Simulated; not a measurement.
Runs of the program on TiTeSe. It takes space group P3m1 (No. 156, trigonal). Conventional cell: a = 3.685 Å, b = 3.685 Å, c = 6.635 Å, α = 90.00°, β = 90.00°, γ = 120.00°. Te (site symmetry 3m) has 3 Ti at 2.79 Å as nearest neighbours. Se (site symmetry 3m) has 3 Ti at 2.54 Å as nearest neighbours. Around Ti (site symmetry 3m) lie 3 Se at 2.54 Å and 3 Te at 2.79 Å. The cell comes from a database or a generator and needn't be the stable form of this composition.

```tsv
level	cutoff (eV)	gap on the mesh (eV)	pressure (GPa)	relaxed volume (Å³/atom)
r2SCAN	500	none	0.0	(b)
RPBE	420	none	0.0	33.25
revPBE	420	none	0.0	(a)
BLYP	420	none	0.0	40.57
PBEsol	420	none	0.0	23.36
```

Alike in all rows: task relaxation of cell and atoms; potentials or basis built-in PAW; no spin polarisation; cell relaxed; k mesh 8 × 8 × 4; smearing fermi-dirac 0.05 eV.

Problem. Estimate the missing entries.

Solution. (a) 35.82; (b) 26.01.

Caveats: the plane-wave basis is chosen anew once the cell has moved, so the energies of steps on either side of that aren't comparable; the PAW data sets come from PBE, with cores solved anew for the run's functional, which leaves a small shift of forces and pressure; the volume moved by over 15 % (some runs); this functional lacks dispersion, which binds the layers, so the pressure and a relaxed spacing across them are unreliable, and here the layers came unbound (some runs); this functional lacks dispersion, which binds the layers, so the pressure and a relaxed spacing across them are unreliable (some runs).

A k mesh can miss the band edges, and the runs leave out spin-orbit coupling on Se, Te.

A gap of «none» marks a metal or a gap under the smearing width.

Wall times with 3 atoms in the input: r2SCAN cell relaxation, 76 s; PBEsol cell relaxation, 1.9 min; RPBE cell relaxation, 2.5 min; revPBE cell relaxation, 4.1 min; BLYP cell relaxation, 6 min. They ran on 2 threads of Intel Xeon at 2.5 GHz (Skylake/Cascade Lake). Launch command: `dft run input.yaml --threads 2 --pin off --max-ram 5632MiB --backend cpu --events-out ev --progress --plain --runs-dir out`. The times give a sense of scale, and aren't a controlled comparison. The hosts were shared with other jobs. The program was a development build.
